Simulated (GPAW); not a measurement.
# MoPt (P-6m2) in GPAW: notebook, part 2 of 3

GPAW 26.7.0.

## 3. Optical spectrum, PBE

This run uses another cell than the first one, of 14.98 Å³/atom, 1.021 times its volume.

Contents of run.py:

```python
from ase.dft.bandgap import bandgap
from ase.io import read, write
from gpaw import GPAW, PW
from gpaw.response.df import DielectricFunction

atoms = read('POSCAR')

calc = GPAW(mode=PW(450),
            xc='PBE',
            kpts={'size': (9, 9, 5), 'gamma': True},
            occupations={'name': 'fermi-dirac', 'width': 0.05},
            nbands=28,
            convergence={'density': 1e-06},
            maxiter=150,
            txt='gpaw.txt')
atoms.calc = calc
energy = atoms.get_potential_energy()
calc.write('gs.gpw')
write('result.traj', atoms)
print(f'Energy: {energy:.6f} eV')
print('Fermi level:', round(calc.get_fermi_level(), 4), 'eV')
print(f'Gap: {bandgap(calc)[0]:.4f} eV, direct: {bandgap(calc, direct=True)[0]:.4f} eV')

dense = calc.fixed_density(kpts={'size': (21, 21, 12), 'gamma': True},
                           nbands=41, convergence={'bands': 35, 'eigenstates': 1e-7},
                           update_fermi_level=True, txt='dense.txt')
dense.write('dense.gpw', mode='all')

df = DielectricFunction('dense.gpw', frequencies={'type': 'nonlinear', 'domega0': 0.05, 'omega2': 10},
                        eta=0.1, ecut=50, nbands=35, rate='eta', txt='df.txt')
for direction in ['x', 'z']:
    df.get_dielectric_function(xc='RPA', direction=direction, filename=f'df_{direction}.csv')
```

Contents of POSCAR:

```
MoPt
1.0
    2.7833420161      0.0000000000      0.0000000000
   -1.3916710080      2.4104448933      0.0000000000
    0.0000000000      0.0000000000      4.4659036349
Pt Mo
1 1
Direct
    0.3333333333      0.6666666667      0.5000000000
    0.6666666667      0.3333333333      0.0000000000
```

Potentials or basis: GPAW PAW data sets (gpaw-data 1.2.1), pw.

Command:

```console
$ OMP_NUM_THREADS=1 python run.py
```

gpaw.txt:

```text
__  _  _
 | _ |_)|_||  |
 |__||  | ||/\| - 26.7.0

Input parameters:
  mode=PW(ecut=450.00000000000006),
  convergence={'density': 1e-06},
  kpts=MonkhorstPack(size=(9, 9, 5), gamma=True),
  maxiter=150,
  nbands=28,
  occupations=Occupations(name='fermi-dirac', width=0.05),
  xc=XC(name='PBE')

Diagonalizing LCAO Hamiltonian
Converting LCAO to pw mode

        Pt

          Mo

Atoms  # Å, Bohr magnetons
|   | symbol |         x |        y |        z |    initial magnetic moments |
|---|--------|-----------|----------|----------|-----------------------------|
| 0 |     Pt | -0.000000 | 1.606963 | 2.232952 | ( 0.0000,  0.0000,  0.0000) |
| 1 |     Mo |  1.391671 | 0.803482 | 0.000000 | ( 0.0000,  0.0000,  0.0000) |

Unit cell  # Å
| periodic |         x |        y |        z |  lengths |     angles |
|----------|-----------|----------|----------|----------|------------|
|      yes |  2.783342 | 0.000000 | 0.000000 | 2.783342 |  90.000000 |
|      yes | -1.391671 | 2.410445 | 0.000000 | 2.783342 |  90.000000 |
|      yes |  0.000000 | 0.000000 | 4.465904 | 4.465904 | 120.000000 |

Number of symmetries: 12
Symmetry operations  # r_c * U_cc + t_c -> r_c
|    | kind |            matrix            |
|----|------|------------------------------|
|  0 |  σ   |  1, 1, 0,  0,-1, 0,  0, 0, 1 |
|  1 |  C2  |  1, 1, 0,  0,-1, 0,  0, 0,-1 |
|  2 |  E   |  1, 0, 0,  0, 1, 0,  0, 0, 1 |
|  3 |  σ   |  1, 0, 0,  0, 1, 0,  0, 0,-1 |
|  4 |  C3  |  0, 1, 0, -1,-1, 0,  0, 0, 1 |
|  5 |  S3  |  0, 1, 0, -1,-1, 0,  0, 0,-1 |
|  6 |  σ   |  0,-1, 0, -1, 0, 0,  0, 0, 1 |
|  7 |  C2  |  0,-1, 0, -1, 0, 0,  0, 0,-1 |
|  8 |  σ   | -1, 0, 0,  1, 1, 0,  0, 0, 1 |
|  9 |  C2  | -1, 0, 0,  1, 1, 0,  0, 0,-1 |
| 10 |  C3  | -1,-1, 0,  1, 0, 0,  0, 0, 1 |
| 11 |  S3  | -1,-1, 0,  1, 0, 0,  0, 0,-1 |

BZ-sampling:
  Number of BZ points: 405
  Number of IBZ points: 36

  Monkhorst-Pack size: [9, 9, 5]
  Monkhorst-Pack shift: [0, 0, 0]

K-points  # in reciprocal-cell coordinates
|     |                                coordinates |     weight |
|-----|--------------------------------------------|------------|
|   0 | (  0.00000000,   0.00000000,   0.00000000) | 0.00246914 |
|   1 | (  0.00000000,   0.00000000,   0.20000000) | 0.00493827 |
|   2 | (  0.00000000,   0.00000000,   0.40000000) | 0.00493827 |
|   3 | (  0.11111111,   0.00000000,   0.00000000) | 0.01481481 |
|   4 | (  0.11111111,   0.00000000,   0.20000000) | 0.02962963 |
|   5 | (  0.11111111,   0.00000000,   0.40000000) | 0.02962963 |
|   6 | (  0.22222222,  -0.11111111,   0.00000000) | 0.01481481 |
|   7 | (  0.22222222,  -0.11111111,   0.20000000) | 0.02962963 |
|   8 | (  0.22222222,  -0.11111111,   0.40000000) | 0.02962963 |
|   9 | (  0.22222222,   0.00000000,   0.00000000) | 0.01481481 |
| ... |                                            |            |
|  35 | (  0.44444444,   0.44444444,   0.40000000) | 0.02962963 |

Plane wave coefficients: 657
Cutoff: 450.00000000000006 eV

Spin-components: 1 (collinear spins)
Bands:           28
Projectors:      12
Spin-degeneracy: 2
Datatype:        complex128

Parallelization:
  kpt:    1
  domain: 1
  band:   1

Density:
  Valence electrons: 30.0
  Components: 1
  Grid points: [14 14 24]
  Charge: 0.0  # |e|

Potential:
  Grid points: [14 14 24]

species:
  Pt:
    name:    Platinum
    Z:       78.0
    valence: 16
    core:    62
    charge:  0.0  # [|e|]
    compensation charges:
      type: gauss
      rc: 0.41  # [Å]
      lmax: 2
    cutoffs:
      filter: 2.26  # [Å]
      core: 2.26  # [Å]
    projectors
    | kind |    occ | energy [eV] | rcut [Å] |
    |------|--------|-------------|----------|
    |   6s |  1.000 |      -5.628 |    1.307 |
    |   5p |  6.000 |     -56.051 |    1.371 |
    |   6p |  0.000 |      -0.845 |    1.371 |
    |   5d |  9.000 |      -6.153 |    1.307 |
    |    s |        |      21.583 |    1.307 |
    |    d |        |      21.058 |    1.307 |

    Using partial waves for Pt as LCAO basis

  Mo:
    name:    Molybdenum
    Z:       42.0
    valence: 14
    core:    28
    charge:  0.0  # [|e|]
    compensation charges:
      type: gauss
      rc: 0.38  # [Å]
      lmax: 2
    cutoffs:
      filter: 2.16  # [Å]
      core: 1.42  # [Å]
    projectors
    | kind |    occ | energy [eV] | rcut [Å] |
    |------|--------|-------------|----------|
    |   4s |  2.000 |     -64.307 |    1.238 |
    |   5s |  1.000 |      -4.084 |    1.238 |
    |   4p |  6.000 |     -38.491 |    1.296 |
    |   5p |  0.000 |      -1.044 |    1.296 |
    |   4d |  5.000 |      -3.754 |    1.296 |
    |    d |        |      23.458 |    1.296 |

    Using partial waves for Mo as LCAO basis

Reference energy: -610509.435399  # eV

eigensolver:
  PPCG
  Converge bands: occupied
  niter=2

density mixing:
  MSR1-Mixer
  Pratt-step length: 0.05
  Maximum mixing coefficient: 0.75
  Old densities: 10
  SVD Regularization: 0.005
  Good broyden scale: 1.0
  Trust region scale: 1.0
  Backstep threshold: 4.0
  History deletion threshold: 6.0
  Fourier metric: weight=20.0, sigma=0.015

occupation numbers:
  Fermi-Dirac:
    width: 0.0500  # eV

poisson solver:
  ecut: 3600.0000000000005  # eV

xc functional:
  name: PBE with 2 nearest neighbor stencil

convergence criteria:
- Maximum integral of absolute [dens]ity change: 1e-06 electrons / valence electron
- Maximum [total energy] change in last 3 cyles: 0.0005 eV / valence electron
- Maximum integral of absolute [eigenst]ate change: 4e-08 eV^2 / valence electron
maximum number of iterations: 150

SCF iterations
|iter     | |      energy | eigst |  dens |
|---------|-|-------------|-------|-------|
|iter:   1| |  -19.649500 | +0.26 |       |
|iter:   2| |  -19.181790 | -2.31 | -1.03 |
|iter:   3| |  -18.449766 | -1.95 | -1.10 |
|iter:   4| |  -17.975492 | -2.16 | -1.31 |
|iter:   5| |  -17.971367 | -3.65 | -2.08 |
|iter:   6| |  -17.970916c| -3.36 | -2.28 |
|iter:   7| |  -17.971117c| -4.96 | -3.09 |
|iter:   8| |  -17.971156c| -6.11 | -3.72 |
|iter:   9| |  -17.971151c| -6.32 | -3.84 |
|iter:  10| |  -17.971147c| -7.81c| -4.39 |
|iter:  11| |  -17.971145c| -7.57c| -4.79 |
|iter:  12| |  -17.971145c| -8.43c| -5.75 |
|iter:  13| |  -17.971144c| -8.98c| -6.04c|

Converged in 13 steps
Energy contributions relative to reference atoms: (reference = -610509.435399)

Energy contributions:
  Kinetic:         -15.625106
  Coulomb:           8.637711
  Zero:             -0.769675
  External:          0.000000
  Xc:              -10.206659
  Entropy:          -0.014830
  Spinorbit:         0.000000
  ----------------------------
  Free energy:     -17.978560
  Extrapolated:    -17.971144

dipole moment: (0.021683, -0.012518, -16.687636)  # |e|*Ang

Fermi level: 13.395
Eigenvalues  # (at kpt = [0.000, 0.000, 0.000])
| band index |      eig [eV] | occ [0-2] |
|------------|---------------|-----------|
|          0 |       -47.692 |     2.000 |
|        ... |               |           |
|          8 |         6.930 |     2.000 |
|          9 |         9.547 |     2.000 |
|         10 |         9.547 |     2.000 |
|         11 |        10.931 |     2.000 |
|         12 |        11.003 |     2.000 |
|         13 |        11.003 |     2.000 |
[... 8 lines left out ...]
|         22 |        30.613 |     0.000 |
|         23 |        34.624 |     0.000 |
|        ... |               |           |
|         27 |        36.313 |     0.000 |

No gap
No difference between direct/indirect transitions
# Writing to gs.gpw (mode='')
```

df.txt:

```text
NonLinearFrequencyDescriptor(from 0.000 to 98.765 eV, 389 points)
NonLinearFrequencyDescriptor(from 0.000 to 98.765 eV, 389 points)

Calculating chi0 body with:
    Ground state adapter containing:
    Number of spins: 1
    Number of kpoints: 5292
    Number of irreducible kpoints: 336
    Number of completely occupied states: 13
    Number of partially occupied states: 17

    Linear response parametrization:
    q_c: [0.0, 0.0, 0.0]
[... 42 lines left out ...]
    Ground state adapter containing:
    Number of spins: 1
    Number of kpoints: 5292
    Number of irreducible kpoints: 336
    Number of completely occupied states: 13
    Number of partially occupied states: 17

Symmetries of q_c:
    Direct symmetries (Uq -> q): 12
    Indirect symmetries (TUq -> q): 12
In total 24 allowed symmetries.

Integral kind: intraband
Plasma frequency:
[[6.8 +0.j 0.  -0.j 0.  +0.j]
 [0.  -0.j 6.8 +0.j 0.  +0.j]
 [0.  +0.j 0.  +0.j 5.19+0.j]]

Finished calculating chi0
```

Wall time 4.2 min (1 thread of Arm Neoverse V1, shared host); peak memory 0.5 GiB.

What came out:

```
Free energy            : -17.9786 eV
Band gap on the k mesh : none (metal or under the smearing width)
```

Dielectric function (mean over the directions given):
```
energy (eV)  real part  imaginary part
       0.41    -149.39          121.36
       1.04      -6.51           37.20
       1.66      -4.46           44.77
       2.30      -3.62           27.15
       2.91      -6.14           18.76
       3.56      -3.53           17.65
       4.16      -6.64           13.31
       4.79      -4.80            9.45
       5.53      -4.08            9.28
       6.15      -5.14            6.95
       6.79      -4.52            4.72
       7.38      -3.27            3.69
       8.07      -2.60            2.77
       8.71      -1.42            2.63
       9.27      -1.28            2.93
      10.06      -1.13            2.43
      10.67      -0.93            2.56
      11.31      -0.56            2.00
      11.96      -0.39            2.06
      12.53      -0.37            1.95
      13.24      -0.27            1.57
      13.85       0.04            1.81
      14.61       0.28            1.59
      15.26       0.34            1.72
      15.94       0.39            1.99
      16.64       0.20            2.01
      17.36       0.07            2.13
      18.12      -0.36            1.98
      18.90      -0.45            1.79
      19.87      -0.60            1.36
```

Caveat: the intraband term hangs on this k mesh; the long-wavelength limit can be off by several per cent where d states take part; independent-particle spectra lack excitons. The run has no spin-orbit coupling, so splittings on Pt are missing.

## 4. Optical spectrum, PBE

This run uses another cell than the first one, of 15.29 Å³/atom, 1.043 times its volume.

run.py is that of step 3.

Contents of POSCAR:

```
MoPt
1.0
    2.8025380848      0.0000000000      0.0000000000
   -1.4012690424      2.4270691765      0.0000000000
    0.0000000000      0.0000000000      4.4967039436
Pt Mo
1 1
Direct
    0.3333333333      0.6666666667      0.5000000000
    0.6666666667      0.3333333333      0.0000000000
```

Potentials or basis: GPAW PAW data sets (gpaw-data 1.2.1), pw.

Command:

```console
$ OMP_NUM_THREADS=1 python run.py
```

gpaw.txt:

```text
__  _  _
 | _ |_)|_||  |
 |__||  | ||/\| - 26.7.0

Input parameters:
  mode=PW(ecut=450.00000000000006),
  convergence={'density': 1e-06},
  kpts=MonkhorstPack(size=(9, 9, 5), gamma=True),
  maxiter=150,
  nbands=28,
  occupations=Occupations(name='fermi-dirac', width=0.05),
  xc=XC(name='PBE')

Diagonalizing LCAO Hamiltonian
Converting LCAO to pw mode

        Pt

          Mo

Atoms  # Å, Bohr magnetons
|   | symbol |         x |        y |        z |    initial magnetic moments |
|---|--------|-----------|----------|----------|-----------------------------|
| 0 |     Pt | -0.000000 | 1.618046 | 2.248352 | ( 0.0000,  0.0000,  0.0000) |
| 1 |     Mo |  1.401269 | 0.809023 | 0.000000 | ( 0.0000,  0.0000,  0.0000) |

Unit cell  # Å
| periodic |         x |        y |        z |  lengths |     angles |
|----------|-----------|----------|----------|----------|------------|
|      yes |  2.802538 | 0.000000 | 0.000000 | 2.802538 |  90.000000 |
|      yes | -1.401269 | 2.427069 | 0.000000 | 2.802538 |  90.000000 |
|      yes |  0.000000 | 0.000000 | 4.496704 | 4.496704 | 120.000000 |

Number of symmetries: 12
Symmetry operations  # r_c * U_cc + t_c -> r_c
|    | kind |            matrix            |
|----|------|------------------------------|
|  0 |  σ   |  1, 1, 0,  0,-1, 0,  0, 0, 1 |
|  1 |  C2  |  1, 1, 0,  0,-1, 0,  0, 0,-1 |
|  2 |  E   |  1, 0, 0,  0, 1, 0,  0, 0, 1 |
|  3 |  σ   |  1, 0, 0,  0, 1, 0,  0, 0,-1 |
|  4 |  C3  |  0, 1, 0, -1,-1, 0,  0, 0, 1 |
|  5 |  S3  |  0, 1, 0, -1,-1, 0,  0, 0,-1 |
|  6 |  σ   |  0,-1, 0, -1, 0, 0,  0, 0, 1 |
|  7 |  C2  |  0,-1, 0, -1, 0, 0,  0, 0,-1 |
|  8 |  σ   | -1, 0, 0,  1, 1, 0,  0, 0, 1 |
|  9 |  C2  | -1, 0, 0,  1, 1, 0,  0, 0,-1 |
| 10 |  C3  | -1,-1, 0,  1, 0, 0,  0, 0, 1 |
| 11 |  S3  | -1,-1, 0,  1, 0, 0,  0, 0,-1 |

BZ-sampling:
  Number of BZ points: 405
  Number of IBZ points: 36

  Monkhorst-Pack size: [9, 9, 5]
  Monkhorst-Pack shift: [0, 0, 0]

K-points  # in reciprocal-cell coordinates
|     |                                coordinates |     weight |
|-----|--------------------------------------------|------------|
|   0 | (  0.00000000,   0.00000000,   0.00000000) | 0.00246914 |
|   1 | (  0.00000000,   0.00000000,   0.20000000) | 0.00493827 |
|   2 | (  0.00000000,   0.00000000,   0.40000000) | 0.00493827 |
|   3 | (  0.11111111,   0.00000000,   0.00000000) | 0.01481481 |
|   4 | (  0.11111111,   0.00000000,   0.20000000) | 0.02962963 |
|   5 | (  0.11111111,   0.00000000,   0.40000000) | 0.02962963 |
|   6 | (  0.22222222,  -0.11111111,   0.00000000) | 0.01481481 |
|   7 | (  0.22222222,  -0.11111111,   0.20000000) | 0.02962963 |
|   8 | (  0.22222222,  -0.11111111,   0.40000000) | 0.02962963 |
|   9 | (  0.22222222,   0.00000000,   0.00000000) | 0.01481481 |
| ... |                                            |            |
|  35 | (  0.44444444,   0.44444444,   0.40000000) | 0.02962963 |

Plane wave coefficients: 687
Cutoff: 450.00000000000006 eV

Spin-components: 1 (collinear spins)
Bands:           28
Projectors:      12
Spin-degeneracy: 2
Datatype:        complex128

Parallelization:
  kpt:    1
  domain: 1
  band:   1

Density:
  Valence electrons: 30.0
  Components: 1
  Grid points: [14 14 24]
  Charge: 0.0  # |e|

Potential:
  Grid points: [14 14 24]

species:
  Pt:
    name:    Platinum
    Z:       78.0
    valence: 16
    core:    62
    charge:  0.0  # [|e|]
    compensation charges:
      type: gauss
      rc: 0.41  # [Å]
      lmax: 2
    cutoffs:
      filter: 2.26  # [Å]
      core: 2.26  # [Å]
    projectors
    | kind |    occ | energy [eV] | rcut [Å] |
    |------|--------|-------------|----------|
    |   6s |  1.000 |      -5.628 |    1.307 |
    |   5p |  6.000 |     -56.051 |    1.371 |
    |   6p |  0.000 |      -0.845 |    1.371 |
    |   5d |  9.000 |      -6.153 |    1.307 |
    |    s |        |      21.583 |    1.307 |
    |    d |        |      21.058 |    1.307 |

    Using partial waves for Pt as LCAO basis

  Mo:
    name:    Molybdenum
    Z:       42.0
    valence: 14
    core:    28
    charge:  0.0  # [|e|]
    compensation charges:
      type: gauss
      rc: 0.38  # [Å]
      lmax: 2
    cutoffs:
      filter: 2.16  # [Å]
      core: 1.42  # [Å]
    projectors
    | kind |    occ | energy [eV] | rcut [Å] |
    |------|--------|-------------|----------|
    |   4s |  2.000 |     -64.307 |    1.238 |
    |   5s |  1.000 |      -4.084 |    1.238 |
    |   4p |  6.000 |     -38.491 |    1.296 |
    |   5p |  0.000 |      -1.044 |    1.296 |
    |   4d |  5.000 |      -3.754 |    1.296 |
    |    d |        |      23.458 |    1.296 |

    Using partial waves for Mo as LCAO basis

Reference energy: -610509.435399  # eV

eigensolver:
  PPCG
  Converge bands: occupied
  niter=2

density mixing:
  MSR1-Mixer
  Pratt-step length: 0.05
  Maximum mixing coefficient: 0.75
  Old densities: 10
  SVD Regularization: 0.005
  Good broyden scale: 1.0
  Trust region scale: 1.0
  Backstep threshold: 4.0
  History deletion threshold: 6.0
  Fourier metric: weight=20.0, sigma=0.015

occupation numbers:
  Fermi-Dirac:
    width: 0.0500  # eV

poisson solver:
  ecut: 3600.0000000000005  # eV

xc functional:
  name: PBE with 2 nearest neighbor stencil

convergence criteria:
- Maximum integral of absolute [dens]ity change: 1e-06 electrons / valence electron
- Maximum [total energy] change in last 3 cyles: 0.0005 eV / valence electron
- Maximum integral of absolute [eigenst]ate change: 4e-08 eV^2 / valence electron
maximum number of iterations: 150

SCF iterations
|iter     | |      energy | eigst |  dens |
|---------|-|-------------|-------|-------|
|iter:   1| |  -19.652848 | +0.25 |       |
|iter:   2| |  -19.208238 | -2.31 | -1.03 |
|iter:   3| |  -18.525409 | -1.89 | -1.10 |
|iter:   4| |  -17.999551 | -2.16 | -1.28 |
|iter:   5| |  -17.995529 | -3.68 | -2.07 |
|iter:   6| |  -17.995136c| -3.37 | -2.27 |
|iter:   7| |  -17.995335c| -4.94 | -3.04 |
|iter:   8| |  -17.995372c| -6.13 | -3.72 |
|iter:   9| |  -17.995368c| -6.33 | -3.84 |
|iter:  10| |  -17.995364c| -8.15c| -4.38 |
|iter:  11| |  -17.995362c| -7.65c| -4.80 |
|iter:  12| |  -17.995362c| -8.50c| -5.77 |
|iter:  13| |  -17.995362c| -9.02c| -6.01c|

Converged in 13 steps
Energy contributions relative to reference atoms: (reference = -610509.435399)

Energy contributions:
  Kinetic:         -20.092350
  Coulomb:          12.330255
  Zero:             -0.758402
  External:          0.000000
  Xc:               -9.467165
  Entropy:          -0.015400
  Spinorbit:         0.000000
  ----------------------------
  Free energy:     -18.003062
  Extrapolated:    -17.995362

dipole moment: (0.034934, -0.020168, -16.807901)  # |e|*Ang

Fermi level: 13.011
Eigenvalues  # (at kpt = [0.000, 0.000, 0.000])
| band index |      eig [eV] | occ [0-2] |
|------------|---------------|-----------|
|          0 |       -48.087 |     2.000 |
|        ... |               |           |
|          8 |         6.696 |     2.000 |
|          9 |         9.279 |     2.000 |
|         10 |         9.279 |     2.000 |
|         11 |        10.614 |     2.000 |
|         12 |        10.681 |     2.000 |
|         13 |        10.681 |     2.000 |
[... 8 lines left out ...]
|         22 |        30.167 |     0.000 |
|         23 |        33.951 |     0.000 |
|        ... |               |           |
|         27 |        35.775 |     0.000 |

No gap
No difference between direct/indirect transitions
# Writing to gs.gpw (mode='')
```

It took 4.2 min on 1 thread of Arm Neoverse V1, shared host; peak memory 0.51 GiB.

What came out:

```
Free energy            : -18.0031 eV
Band gap on the k mesh : none (metal or under the smearing width)
```

Dielectric function (mean over the directions given):
| energy (eV) | real part | imaginary part |
| --- | --- | --- |
| 0.41 | -140.57 | 117.30 |
| 1.04 | -4.07 | 36.16 |
| 1.66 | -5.68 | 42.76 |
| 2.30 | -4.53 | 26.55 |
| 2.91 | -5.10 | 17.75 |
| 3.56 | -4.35 | 17.99 |
| 4.16 | -6.49 | 12.36 |
| 4.79 | -4.23 | 9.43 |
| 5.53 | -4.82 | 9.45 |
| 6.15 | -4.87 | 6.49 |
| 6.79 | -4.39 | 4.44 |
| 7.38 | -3.15 | 3.77 |
| 8.07 | -2.14 | 2.54 |
| 8.71 | -1.26 | 2.65 |
| 9.27 | -1.32 | 2.77 |
| 10.06 | -0.99 | 2.37 |
| 10.67 | -1.10 | 2.06 |
| 11.31 | -0.51 | 1.96 |
| 11.96 | -0.44 | 2.02 |
| 12.53 | -0.46 | 1.84 |
| 13.24 | -0.07 | 1.53 |
| 13.85 | -0.08 | 1.59 |
| 14.61 | 0.20 | 1.72 |
| 15.26 | 0.41 | 1.71 |
| 15.94 | 0.31 | 1.97 |
| 16.64 | 0.17 | 1.93 |
| 17.36 | 0.00 | 2.04 |
| 18.12 | -0.33 | 1.87 |
| 18.90 | -0.48 | 1.68 |
| 19.87 | -0.57 | 1.27 |

Caveat: the intraband term hangs on this k mesh; the long-wavelength limit can be off by several per cent where d states take part; independent-particle spectra lack excitons.

[end of part 2 of 3]
